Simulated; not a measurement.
## LaNbO4 (I4_1/a): zone-centre phonons and dielectric response

Perturbation theory with PBEsol on the PBEsol cell, ground state and force constants on a 6×6×6 mesh. (Simulation; spin polarisation is off.)

Space group I4_1/a (No. 88), tetragonal; conventional cell a = 5.370 Å, c = 11.500 Å, 13.82 Å³ an atom. La has 8 O at 2.48–2.49 Å; Nb has 4 O at 1.87 Å; O has 1 Nb at 1.87 Å and 2 La at 2.48–2.49 Å.

```cif
data_structure
_symmetry_space_group_name_H-M 'I4_1/a:1'
_symmetry_Int_Tables_number 88
_cell_length_a 5.3700
_cell_length_b 5.3700
_cell_length_c 11.4997
_cell_angle_alpha 90.000
_cell_angle_beta 90.000
_cell_angle_gamma 90.000
_cell_volume 331.61
loop_
_atom_site_label
_atom_site_type_symbol
_atom_site_symmetry_multiplicity
_atom_site_Wyckoff_symbol
_atom_site_fract_x
_atom_site_fract_y
_atom_site_fract_z
_atom_site_occupancy
La1 La 4 b 0.50000 0.50000 0.00000 1
Nb1 Nb 4 a 0.00000 0.00000 0.00000 1
O1 O 16 f 0.24315 0.16404 0.08709 1
```

Optical modes without the longitudinal term:

| ω (cm⁻¹) | degeneracy | IR intensity, summed over the level ((D/Å)²/amu) |
| --- | --- | --- |
| 79 | 1 | 0.00 |
| 121 | 2 | 0.00 |
| 123 | 2 | 15.54 |
| 148 | 1 | 1.50 |
| 163 | 2 | 0.00 |
| 170 | 1 | 0.00 |
| 181 | 2 | 22.66 |
| 196 | 1 | 17.78 |
| 216 | 1 | 0.00 |
| 245 | 1 | 0.00 |
| 292 | 2 | 0.00 |
| 299 | 1 | 0.00 |
| 311 | 2 | 23.76 |
| 320 | 1 | 0.00 |
| 380 | 2 | 0.00 |
| 381 | 1 | 0.00 |
| 409 | 1 | 16.28 |
| 476 | 1 | 0.00 |
| 633 | 1 | 58.85 |
| 640 | 2 | 158.70 |
| 656 | 2 | 0.00 |
| 687 | 1 | 0.00 |
| 787 | 1 | 0.00 |
| 792 | 1 | 0.00 |

The zone-centre optical frequencies run from 79 to 792 cm⁻¹, none imaginary (the rest of the zone wasn't tested). With the long-range field the highest mode reaches 809 cm⁻¹. Of the real levels 8 are infrared active, the strongest at 640 cm⁻¹.

The clamped-ion dielectric constant comes out as 4.84 along x and y, 4.62 along z. With the ions relaxed, ε⁰ is 20.0 along x and y, 14.6 along z. Born charges, averaged over directions: La +4.66, Nb +5.12, O -2.45 e.

Wall time of the runs: PBE band structure (12 atoms), 12 s; PBE relaxation (12 atoms), 44 s; PBEsol relaxation (12 atoms), 46 s; PBEsol phonon run, 9 min. They ran on 4 threads of Intel Xeon Platinum 8488C (Sapphire Rapids). Launch command: `dft run input.yaml --threads 4 --pin off --max-ram 7372MiB --backend cpu --events-out ev --progress --plain --runs-dir out`. The times give a sense of scale, and aren't a controlled comparison. The hosts were shared, and the program was a development build.
